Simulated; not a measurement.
# Field gradients of WO₃ from run to run

Cell of run 1: a computed structure from the Materials Project (it need not be an observed phase).

Space group P2_1/c (No. 14); a = 3.9435, b = 7.7811, c = 7.5394 Å, β = 90.10°.

```
site  Wyckoff  site symmetry       x       y       z
   W       4e              1  0.9460  0.2842  0.2548
  O5       4e              1  0.9989  0.9866  0.7507
  O7       4e              1  0.0012  0.7496  0.4984
  O8       4e              1  0.5063  0.7301  0.7493
```

One atom of each set is listed.

All runs are DFT with the program (plane waves and PAW, scalar-relativistic unless spin–orbit coupling is named, Γ-centred meshes, Fermi–Dirac smearing where given) in this cell.

Run 1: PBE, atoms as given; 420 eV, 6×3×3 k-points, smearing 0.02 eV.
Run 2: r2SCAN, atoms as given; 500 eV, 6×3×3 k-points, smearing 0.02 eV.
Run 3: PBE with spin–orbit coupling, atoms as given; 420 eV, 6×3×3 k-points, smearing 0.02 eV.

```tsv
run	W V_zz (η)	O5 V_zz (η)	O7 V_zz (η)	O8 V_zz (η)
1	13.94 (0.74)	3.49 (0.43)	6.00 (0.04)	2.81 (0.35)
2	14.21 (0.79)	3.68 (0.42)	6.32 (0.05)	2.98 (0.32)
3	?	?	?	?
```

V_zz in 10²¹ V/m².

Problem. Estimate the row of run 3.

Solution. W: 13.96 (0.70); O5: 3.56 (0.42); O7: 6.08 (0.04); O8: 2.88 (0.34). It lies nearest to run 1, from whose tensors on these sites it differs by 0.30 at most (largest principal value of the difference, on W). Taken one at a time, the functional (r2SCAN with its higher cutoff) moves the tensors on these sites by up to 0.65 (largest principal value of the change, on W), spin–orbit coupling by 0.30 (W).

In runs 1, 2, 3 the atoms aren't at the calculated equilibrium (largest force 0.38, 0.81, 0.39 eV/Å). The cell isn't the equilibrium one in run 2 (calculated pressure -8 GPa), and the entry's cell may itself be off.

Timing: 3 timed runs behind this (inputs of 16 atoms) took 30 s to 4.5 min of wall time each, on one thread of Arm Neoverse V2. Launch command: `dft run input.yaml --threads 1 --pin off --max-ram 3072MiB --backend cpu --events-out ev --progress --plain --runs-dir out`. The hosts were shared, so the times are rough. The program was a development build.
